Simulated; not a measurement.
## NaBH₄: what each run costs

Cell: 12 atoms, space group P-42_1c, a = 4.319 Å, b = 4.319 Å, c = 5.757 Å, α = 90.00°, β = 90.00°, γ = 90.00°.

All runs are DFT with the program on 1 thread of Intel Xeon Platinum 8375C CPU @ 2.90GHz (Ice Lake) (x86_64; 16 cores open to the job, memory cap 3.0 GiB, no GPU), a shared host.

**Question.** Rank the runs by wall time, shortest first.
A. single point, r2SCAN, gradients read without the response of the cores, 500 eV, 7×7×5 k-points, smearing 0.02 eV
B. single point, PBE, gradients read without the response of the cores, 550 eV, 7×7×5 k-points, smearing 0.02 eV
C. single point, PBE, gradients read without the response of the cores, 420 eV, 7×7×5 k-points, smearing 0.02 eV

**Answer.** C (6.5 s, 0.42 GiB), B (9.8 s, 0.46 GiB), A (15 s, 0.57 GiB).
